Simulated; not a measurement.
Input and command of a plane-wave DFT calculation:

```yaml
crystal:
  lattice:
    - [3.494673207, 0.0, 0.0]
    - [0.0, 3.494673207, 0.0]
    - [0.0, 0.0, 3.494673207]
  atoms:
    - { symbol: "Y", position: [0.5, 0.5, 0.5] }
    - { symbol: Tl, position: [0.0, 0.0, 0.0] }
basis:
  ecutwfc: 420
kpoints:
  mp_grid: { grid: [12, 12, 12] }
hamiltonian:
  xc: pbesol
scf:
  occupations: { method: gaussian, width: 0.1 }
output:
  forces: true
  stress: true
  eigenvalues: true
relax:
  adjacent_minimum: "off"
  f_tol: 0.008
  max_steps: 50
  cell: { stress_tol: 0.08, p_target: 20.0 }
```

```bash
dft run input.yaml --threads 1 --pin off --max-ram 2560MiB --backend cpu --events-out ev --progress --plain --runs-dir out
```

Processor: Arm Neoverse V2, 1 thread, on a host shared with other jobs.

Task: How long does it run, and how much memory does it take?

Result: About 10 s on 1 thread of Arm Neoverse V2, on a shared host, peak memory 0.35 GiB. It solves 16 bands at 84 k points (the mesh reduced by symmetry) with about 847 plane waves (on the last cell), in 19 SCF iterations over 4 ionic steps.
